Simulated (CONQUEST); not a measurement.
The system is Te2Pt (Moncheite).

```
Pt Te
1.0
     4.01000    0.00000    0.00000
     0.00000    5.20100    0.00000
     0.00000    0.00000    6.94552
Pt Te
2 4
Cartesian
  0.0000 0.0000 0.0000
  2.0050 0.0000 3.4728
  0.0000 3.9007 2.3152
  2.0050 3.9007 5.7879
  0.0000 1.3002 4.6303
  2.0050 1.3002 1.1576
```

| Quantity | Value |
| --- | --- |
| Program | CONQUEST 1.3 |
| Task | single point |
| Functional | PBE |
| Potentials or basis | PseudoDojo NC PBE, DZP, grid cutoff 120 Ha |
| k mesh | 7 × 5 × 4 |
| Occupations | fermi-dirac, width 0.05 eV |
| Spin | no spin polarisation |

On this cell: pressure 12.0 GPa; largest force 1.578 eV/Å; band gap on the k mesh none (metal or under the smearing width).

The same run follows on a disturbed copy (atoms moved at random, drawn with an rms of 0.05 Å):

```
CELL_PARAMETERS angstrom
4.01000 0.00000 0.00000
0.00000 5.20100 0.00000
0.00000 0.00000 6.94552
ATOMIC_POSITIONS crystal
Pt 0.00660 0.00296 0.00173
Pt 0.50660 0.00296 0.50173
Te 0.49817 0.75095 0.83819
Te 0.99817 0.75095 0.33819
Te 0.00861 0.24278 0.66325
Te 0.50861 0.24278 0.16325
```

What changes?

The energy (extrapolated to zero smearing) moves by +32.2 meV/atom; pressure 13.6 GPa; largest force 2.210 eV/Å; band gap on the k mesh none (metal or under the smearing width).

Forces in eV/Å, atoms in the order of the input:
```
Pt  -0.237 -0.444 -0.147
Pt  -0.237 -0.444 -0.147
Te   0.318 -1.735 -0.235
Te   0.318 -1.735 -0.235
Te  -0.099  2.175  0.376
Te  -0.099  2.175  0.376
```

Stress tensor (GPa, compression positive):
```
15.04 -1.08 -0.67
-1.08 12.61  1.47
-0.67  1.47 13.29
```

Caveats: the box holds several primitive cells, so bands are folded and the points are those of the box's own zone; the basis of atomic orbitals isn't converged, which shifts pressures, moduli and gaps; forces of over 1 eV/Å show positions far from the minimum, so gaps and moduli don't describe the material at rest (some runs).

Time and hardware: of two timed runs behind this (PBE single point), the shorter needed 76 s of wall time and the longer 80 s, on one thread of Intel Xeon 6975P-C (Granite Rapids). Launch command: `Conquest`. The hosts were shared, so the times are rough.
